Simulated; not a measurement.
InRh: course of a relaxation

Computed with an electronic-structure code, DFT r2SCAN, scalar-relativistic, plane waves, PAW. Run with 500 eV cutoff, 14×14×14 k-mesh, Gaussian smearing of 0.10 eV, no spin polarisation.

What was changed: biaxial strain in the a-b plane, c and atoms relaxed: +4.0 %.

Input:

```yaml
crystal:
  lattice:
    - [3.3324201724, 0.0, 0.0]
    - [0.0, 3.3324201724, 0.0]
    - [0.0, 0.0, 3.1273481618]
  atoms:
    - { symbol: In, position: [0.5, 0.5, 0.5] }
    - { symbol: Rh, position: [0.0, 0.0, 0.0] }
basis:
  ecutwfc: 500
kpoints:
  mp_grid: { grid: [14, 14, 14] }
hamiltonian:
  xc: r2scan
scf:
  occupations: { method: gaussian, width: 0.1 }
output:
  forces: true
  stress: true
  eigenvalues: true
relax:
  adjacent_minimum: "off"
  f_tol: 0.008
  max_steps: 40
  cell: { stress_tol: 0.05, fix: [a, b, gamma] }
```

F is the free energy. Steps run on the plane waves of an earlier cell, but the last one, and at times one on the way, on a freshly chosen basis, so a repeated geometry can differ a little in energy. The held parts of the cell keep their stress, so P needn't end at zero.

At step 2 the energy rises: a step can overshoot before the optimiser corrects it.

Steps:

```csv
step,F − F(1) (eV),largest force component (eV/Å),V (Å³/atom),P (GPa)
1,0.0000,0.000,17.365,-7.90
2,0.0124,0.000,16.546,-0.27
3,-0.0103,0.000,17.062,-5.39
4,-0.0105,0.000,17.025,-5.06
5,-0.0104,0.000,17.025,-5.07
```

Relaxed structure:

```cif
data_structure
_symmetry_space_group_name_H-M 'P 1'
_symmetry_Int_Tables_number 1
_cell_length_a 3.3324
_cell_length_b 3.3324
_cell_length_c 3.0663
_cell_angle_alpha 90.000
_cell_angle_beta 90.000
_cell_angle_gamma 90.000
_cell_volume 34.05
loop_
_atom_site_label
_atom_site_type_symbol
_atom_site_fract_x
_atom_site_fract_y
_atom_site_fract_z
_atom_site_occupancy
In1 In 0.50000 0.50000 0.50000 1
Rh1 Rh 0.00000 0.00000 0.00000 1
```

Symmetry: P4/mmm, No. 123, tetragonal system. Conventional cell: a = 3.332 Å, b = 3.332 Å, c = 3.066 Å, α = 90.00°, β = 90.00°, γ = 90.00°. In (site symmetry 4/mmm) has 8 Rh at 2.81 Å and 2 In at 3.07 Å as nearest neighbours. Rh (site symmetry 4/mmm) is surrounded by 8 In at 2.81 Å and 2 Rh at 3.07 Å.

The run converged. The run took of the order of 100 core-seconds.